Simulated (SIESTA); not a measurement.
## BeCo in SIESTA: convergence with basis size

Input of the first run (basis size SZ); the others differ in this setting and in those tied to it:

File BeCo.fdf:

```
SystemName                      BeCo
SystemLabel                     BeCo
NumberOfSpecies                 2
NumberOfAtoms                   2
%block ChemicalSpeciesLabel
  1  27 Co
  2   4 Be
%endblock ChemicalSpeciesLabel

LatticeConstant                 1.0 Ang
%block LatticeVectors
     2.6060000000     0.0000000000     0.0000000000
     0.0000000000     2.6060000000     0.0000000000
     0.0000000000     0.0000000000     2.6060000000
%endblock LatticeVectors
AtomicCoordinatesFormat         Fractional
%block AtomicCoordinatesAndAtomicSpecies
     0.4970770000     0.5038050000     0.5079680000  1  Co
    -0.0096900000    -0.0003650000    -0.0111600000  2  Be
%endblock AtomicCoordinatesAndAtomicSpecies

%block kgrid.MonkhorstPack
    6   0   0  0.0
    0   6   0  0.0
    0   0   6  0.0
%endblock kgrid.MonkhorstPack
XC.Functional                   GGA
XC.Authors                      RPBE
PAO.BasisSize                   SZ
PAO.EnergyShift                 0.002 Ry
Mesh.Cutoff                     800 Ry
Spin                            polarized
%block DM.InitSpin
    1   2.000
    2   0.000
%endblock DM.InitSpin
OccupationFunction              FD
ElectronicTemperature           0.05 eV
MaxSCFIterations                200
SCF.MustConverge                false
SCF.Mixer.Method                Pulay
SCF.Mixer.Weight                0.1
SCF.Mixer.History               10
SCF.DM.Tolerance                5.0e-05
SCF.H.Tolerance                 1.0e-03 eV
WriteForces                     true
Charge.Mulliken                 end
```

Potentials or basis: PseudoDojo 0.4 standard (PBE files), SZ (energy shift 0.002 Ry).

Command:

```console
$ siesta BeCo.fdf > BeCo.out 2>&1
```

The cell isn't the ideal one: atoms moved at random, drawn with an rms of 0.05 Å.

Hardware: 1 thread of Arm Neoverse V1, on a shared host.

| basis size | energy less the tightest run, at zero smearing (meV/atom) | pressure (GPa) | largest force (eV/Å) | largest site moment (μB) | SCF cycles | CPU time (s) | peak memory (GiB) |
| --- | --- | --- | --- | --- | --- | --- | --- |
| SZ | 10359.00 | 110.78 | 0.523 | 0.00 | 22 | 30 | 0.22 |
| SZP | 514.82 | 8.16 | 0.491 | 0.43 | 32 | 240 | 0.3 |
| DZ | 2957.00 | -12.93 | 0.528 | 0.00 | 23 | 46 | 0.23 |
| DZP | 113.36 | 2.74 | 0.457 | 0.41 | 23 | 210 | 0.32 |
| DZDP | 25.94 | 5.07 | 0.452 | 0.42 | 28 | 390 | 0.37 |
| TZP | 50.48 | 2.01 | 0.443 | 0.41 | 26 | 300 | 0.35 |
| TZDP | 0.00 | 4.24 | 0.447 | 0.42 | 22 | 390 | 0.4 |
| TZTP | timed out after 470 s | - | - | - | - | - | - |

Against the tightest run, the largest force stays within 0.005 eV/Å from TZP on; the largest site moment stays within 0.02 μB from DZP on. Not settled before the last step: the energy (to 1 meV/atom), the pressure (to 0.1 GPa). The tightest run that finished is the yardstick and may itself not be fully converged.

Caveat, for the tightest run too: the k mesh is coarse (spacing up to 0.40 Å⁻¹), so the values aren't converged; semicore shells carry a single zeta, which can move pressures by several GPa and volumes by a few percent; the potentials were made for another functional, which shifts forces and pressure; the basis of atomic orbitals isn't converged, which shifts pressures, moduli and gaps.
